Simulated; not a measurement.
## Ni on a W site in WS$_{2}$

Method: DFT PBE, scalar-relativistic, plane waves, PAW. Settings: 420 eV cutoff, 2×2×2 k-mesh, shifted by half a step, Gaussian smearing of 0.01 eV, collinear spin.

Host crystal, relaxed:

```
W S
1.0
     1.59387    0.92022    7.47445
    -1.59387    0.92022    7.47445
     0.00000   -1.84045    7.47445
W S
1 2
Direct
  0.00068 0.00068 0.00068
  0.40407 0.40407 0.40407
  0.26395 0.26395 0.26395
```

Supercell of 48 atoms, rows in host cell vectors: 1 1 -3; 1 -3 1; -3 1 1. Atoms relax at the host's cell, keeping the symmetry that the supercell leaves at the site. The cell is small, so energies carry finite-size errors of tenths of an eV. The host's Kohn–Sham gap is 1.64 eV. Atoms are taken from and returned to the elements' standard states. Charged cells are corrected for image charges with the computed static dielectric tensor (mean 8.8) and aligned with the host's potential at far atoms (alignment terms reach 0.25 eV). No band-filling term is added, and the Fermi level counts from the host's valence band top.

Spin-orbit coupling is left out, which matters for the bands and energies of heavy elements.

Defect: Ni on a W site set at (0.001, 0.001, 0.001) of the host cell. Before relaxation its nearest neighbours are 6 S at 2.42 Å.

```tsv
charge	E_f at the valence band top (eV)	over the neutral state (eV)	moment (μB)	largest move (Å)	atoms near the site
+1	4.49	-0.17	3.00	0.03	6 S at 2.42 Å
0	4.66	0.00	4.00	0.04	6 S at 2.42 Å
-1	5.48	0.83	5.00	0.03	6 S at 2.40 Å
```

Among the charges computed the stable one is +1 at the valence band top, changing to 0 at 0.17 eV, changing to -1 at 0.83 eV. In charge +1 the cell has partly filled bands: a level of the defect may be part filled, the carrier may sit in the host's bands, or levels may cross between the k points, so transitions that involve it are doubtful.

Timing: 6 of the runs behind this needed 3.5 s to 5.8 min of wall time each (median 21 s), on 1 to 10 threads of various Arm Neoverse and Intel Xeon processors (where recorded). Of these: PBE single point, 14 s on 4 threads; PBE relaxation (2 runs), 2.9 to 5.8 min each on 4 threads. Launch command of the longest: `dft run input.yaml --threads 4 --pin off --max-ram 6144MiB --backend cpu --events-out ev --progress --plain --runs-dir out`. The times give a sense of scale, and aren't a controlled comparison. Some machines were shared, and the program was a development build.
